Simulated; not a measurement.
**MnB2: strain energy, fitted**

MnB2, P6/mmm, a = 2.970 Å, c = 2.878 Å. The structure is a COD entry; whether it is the stable form wasn't checked. The program: PBEsol, PAW, 420 eV, Γ-centred 18×18×14 mesh on 3 atoms, Gaussian smearing 0.10 eV; collinear spin, largest moment 1.6 μB. Series: biaxial strain in the a-b plane, c and atoms relaxed; x is the strain in per cent. y is the free energy over the unstrained cell, V0 = 7.328 Å³/atom.

```tsv
x (%)	y (meV/atom)
-3.0	32.40
-2.0	?
-1.0	3.46
0.0	0.00
1.0	3.29
2.0	12.86
3.0	28.23
```

Q: Fit y = c2 x² + c3 x³ to the other rows, turn c2 into a modulus, and predict the missing energy.

A: Least squares on the rows shown. y = 3.3685 x² − 0.077213 x³. In eV per unit strain² c2 is 33.69; M is the biaxial modulus (E = M V0 ε²): 33.69 × 160.2 / (7.328) = 736 GPa. At x = -2.0 the fit asked for gives 14.09 meV/atom. The run gave 14.11 meV/atom, so the fit is 0.02 meV/atom too low, a small miss on the scale of the series.

Only parallel moments were tried here.

Wall times with 3 atoms in the input, where recorded: PBEsol single point, 11 s; PBEsol cell relaxation (6 runs), 32 to 40 s each. They ran on one thread (processor not recorded). Each time covers all that its run computed. The program was a development build.
